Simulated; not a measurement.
Pd$_{3}$Au: distorted cells

Method: DFT PBE, scalar-relativistic, plane waves, PAW.

Settings: cutoff 420 eV, Γ-centred mesh 10×10×10 on the computed 4-atom cell, Gaussian smearing of 0.10 eV; no spin polarisation.

Reference cell:

```
Pd Au
1.0
     3.96768    0.00000    0.00000
     0.00000    3.96768    0.00000
     0.00000    0.00000    3.96768
Pd Au
3 1
Direct
  0.50000 0.50000 0.00000
  0.50000 0.00000 0.50000
  0.00000 0.50000 0.50000
  0.00000 0.00000 0.00000
```

Each variant moves atoms of this cell by the vectors given, if any (Å), and then applies a symmetric strain (tensor components, Cartesian axes). The reference cell isn't relaxed at this level. Energies are per atom at zero smearing, counted from the lowest variant. Pressure is positive in compression.

1. strain (xx yy zz yz xz xy, %) -1.44 -1.44 -1.44 0.00 0.00 0.00
2. strain (xx yy zz yz xz xy, %) -0.76 6.31 4.18 -1.49 0.68 2.16
3. strain (xx yy zz yz xz xy, %) -3.09 -3.09 -3.09 0.00 0.00 0.00

| result | ΔE (meV/atom) | P (GPa) |
| --- | --- | --- |
| A | 15.7 | -9.16 |
| B | 0.0 | 12.45 |
| C | 85.8 | 25.56 |

Task: Which variant gave which result?

Result: A is 2, B is 1, C is 3. The pressure falls as the cell grows: from the smallest volume to the largest the variants are 3, 1, 2.

Spin–orbit coupling is left out, which can shift energies with elements as heavy as these.

Timing: 3 timed runs behind this (PBE single point; inputs of 4 atoms) needed 12 s to 1.9 min of wall time each, on one thread (processor not recorded). Launch command: `dft run input.yaml --threads 1 --pin off --max-ram 1331MiB --backend cpu --events-out ev --progress --plain --runs-dir out`. The program was a development build.
